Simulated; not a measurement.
# A run on YOF that went wrong

Intended: YOF, PBE, plane waves and PAW. The input:

```yaml
crystal:
  lattice:
    - [3.83226895, 0.0, 0.0]
    - [0.0, 3.83226895, 0.0]
    - [0.0, 0.0, 5.44665878]
  atoms:
    - { symbol: "Y", position: [0.5, 0.0, 0.71147552] }
    - { symbol: "Y", position: [0.0, 0.5, 0.28852448] }
    - { symbol: O, position: [0.0, 0.0, 0.5] }
    - { symbol: O, position: [0.5, 0.5, 0.5] }
    - { symbol: F, position: [0.5, 0.5, 0.0] }
    - { symbol: F, position: [0.0, 0.0, 0.0] }
basis:
  ecutwfc: 420
kpoints:
  mp_grid: { grid: [6, 6, 4] }
hamiltonian:
  xc: pbe
scf:
  occupations: { method: gaussian, width: 0.02 }
output:
  forces: true
  stress: true
  eigenvalues: true
  force: true
```

Command:

```bash
dft run input.yaml --threads 1 --pin off --max-ram 2560MiB --backend cpu --events-out ev --progress --plain --runs-dir out
```

The program printed:

```text
Error: YAML parse error: error: line 25 column 3: unknown field `force`, expected one of write_density, write_potential, write_potential_components, volumetric_format, write_bands, fatbands, populations, hubbard, elf, band_densities, bader, dos, optics, efg, charged_corrections, wannier …
  --> <input>:25:3
   |
23 |   stress: true
24 |   eigenvalues: true
25 |   force: true
   |   ^ unknown field `force`, expected one of write_density, write_potential, write_potential_components, volumetric_format, write_bands, fatbands, populations, hubbard, elf, band_densities, bader, dos, optics, efg, charged_corrections, wannier, polarization, topological_invariants, transmission …
26 | checkpoint: { write: ck, compress: false, write_wavefunctions: fals…
   |
```

Question: What is wrong, and how is it cured?

Answer: The fault is a key that the program doesn't know. The parser takes only the keys that it knows. The cure is the key removed, its setting being given under the right name.

The change to the input:

```diff
 output:
-  force: true
```

With the mended input the run converges and gives a gap on the mesh of 5.15 eV, a largest force of 0.070 eV/Å.

The mended run took 3.4 s on 1 thread of Intel(R) Xeon(R) Platinum 8488C (Sapphire Rapids), on a shared host, peak memory 0.42 GiB.